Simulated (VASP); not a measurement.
A run of VASP 6.6.1 is set up as follows.

INCAR

```
PREC     = Accurate       # precision mode
ENCUT    = 520            # plane-wave cutoff, eV
EDIFF    = 1E-6           # SCF threshold, eV
ISMEAR   = -1             # smearing method
SIGMA    = 0.05           # smearing width, eV
LREAL    = Auto         
LASPH    = T              # aspherical terms in the spheres
NELM     = 100            # most SCF steps
ALGO     = Normal         # electronic algorithm
ISIF     = 2              # what is computed and relaxed
LWAVE    = F              # write WAVECAR
LCHARG   = F              # write CHGCAR
GGA      = PS             # functional
NBANDS   = 46             # bands
```

KPOINTS

```
Automatic mesh
0
Gamma
  2 2 2
```

POSCAR

```
AlH3
1.0
   -4.3115400000     -2.4892690000      3.8229600000
    4.3115400000     -2.4892690000      3.8229600000
    0.0000000000      4.9785380000      3.8229600000
Al H
8 24
Direct
   -0.0709008475     -0.0180890911     -0.0076367591
    0.4799333433      0.5569823791      0.4563512749
    0.4758422173      0.5794710830     -0.0200945170
   -0.0308322667     -0.0728126263      0.5328672757
    0.4574828410      0.0433848620      0.5443956531
    0.0088988157      0.4213964383     -0.0549316614
   -0.0035709041      0.4719436452      0.4427014004
    0.4614792208      0.0366658130      0.0128987647
    0.4287898841      0.5848826027      0.7309180923
    0.6519986180      0.4326570370      0.6356082243
    0.5823872222      0.8095450359      0.3930458741
    0.5417036399      0.4003852247      0.2141617893
    0.2222584921      0.5956285641      0.4022146451
    0.3196572237      0.2026224751      0.6588469674
    0.8336209494      0.0304740460      0.7739551019
    0.2166309626      0.8792944193      0.5679685642
   -0.0778122616      0.1644213719      0.4646129794
    0.0444656009      0.8253698718      0.2398805588
    0.6812385169      0.0508837017      0.4689628045
    0.8913843464      0.6827581943      0.5838188296
    0.7821747484      0.5950722281      0.2308786644
    0.1928720083      0.6300475883      0.0809611660
   -0.0191605091      0.6936938306      0.9669695977
    0.0963499887      0.3147638269      0.6784869126
    0.7359701314      0.4199809489      0.8911799387
    1.0121512007      0.2221318572      0.1256317725
    0.3867368108      0.0468582523      0.2987693875
    0.6814962658      1.1451589014      0.0914397121
    0.3307814982      0.3057788309      1.0193293480
    0.5098207115      0.8543147902      0.8004960927
    0.1647139694      0.0692028527      0.8599476180
    0.4257356308      0.7715053557      0.1036358210
```

Potentials or basis: VASP PAW PBE potentials, release 64 (Al, H).

The run is started by

```bash
$ cat potpaw_PBE.64/Al/POTCAR potpaw_PBE.64/H/POTCAR > POTCAR
$ mpirun -np 1 vasp_std > vasp.out
```

**Question.** What does it give for the pressure?

**Answer.** 2.5 GPa.

**Question.** What does it give for the largest force?

**Answer.** 3.327 eV/Å.

**Question.** What does it give for the band gap on the k mesh?

**Answer.** 0.93 eV, indirect (least direct gap 1.05 eV).

Forces in eV/Å, atoms in the order of the input:
```
Al  -1.643  1.497  1.624
Al  -1.447 -0.943  0.576
Al  -2.476  1.229 -1.851
Al   0.173 -0.034 -0.910
Al  -1.040  1.346 -2.009
Al   0.551 -0.700  0.823
Al   0.984  0.860 -1.660
Al   1.449  0.489 -0.473
H    0.685  0.396 -0.382
H   -0.803 -1.318 -0.808
H   -0.540  1.189 -0.824
H    0.964  0.424  0.433
H   -0.251  0.239  0.047
H    1.698  0.023  1.146
H    0.423 -1.167 -1.343
H   -0.706 -0.035  0.540
H    1.129 -1.850  1.259
H    1.042 -0.084  0.281
H   -1.700 -1.578  1.493
H    0.114  0.378  0.078
H   -1.579  0.292  0.775
H   -0.769  0.350 -0.720
H    1.233 -0.703 -0.250
H    1.164  0.471  0.910
H    0.593  0.175  0.098
H    0.231  0.382 -0.093
H    0.629 -1.016 -0.939
H   -0.934 -0.040 -0.342
H   -0.498 -0.485 -0.441
H    0.828 -1.063  0.614
H   -0.928  0.779  0.195
H    1.424  0.494  2.151
```

Caveat: the k mesh is coarse (spacing up to 0.50 Å⁻¹), so the values aren't converged; the PAW data sets were made with another functional, which shifts forces and pressure a little. A k mesh can miss the band edges.

The PBEsol single point behind this (32 atoms in its input) needed 2.5 min (wall time) on one MPI rank of Intel Xeon Platinum 8488C (Sapphire Rapids). The host was shared with other jobs, which can slow a run.
